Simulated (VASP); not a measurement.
AgI (Iodargyrite):

```xyz
4
Lattice="4.5900 0.0000 0.0000 -2.2950 3.9751 0.0000 0.0000 0.0000 7.5200" Properties=species:S:1:pos:R:3 pbc="T T T"
I     0.0000    2.6500    3.7600
I     2.2950    1.3250    0.0000
Ag    0.0000    2.6500    0.9776
Ag    2.2950    1.3250    4.7376
```

Program: VASP 6.6.1. Alike in all runs: task band structure; no spin polarisation; cell as given; k mesh 8 × 8 × 4; cutoff (eV) 520; smearing gaussian 0.02 eV.

Q: Order these runs on this cell by their pressure, lowest first.
A. level PBEsol; potentials or basis VASP PAW PBE potentials, release 64 (I, Ag)
B. level PBE; potentials or basis VASP PAW PBE potentials, release 64 (I, Ag)
C. level LDA; potentials or basis VASP PAW LDA potentials, release 64 (I, Ag)

A: C (-2.4 GPa), A (-0.8 GPa), B (1.7 GPa).

Caveats: the PAW data sets were made with another functional, which shifts forces and pressure a little (some runs).

Wall time of the runs with 4 atoms in the input: PBE band structure, 5.3 min; PBEsol band structure, 5.5 min; LDA band structure, 5.7 min. They ran on one MPI rank of AMD EPYC 7R13 (Zen 3). This isn't a like-for-like benchmark. The hosts were shared with other jobs, which can slow a run.
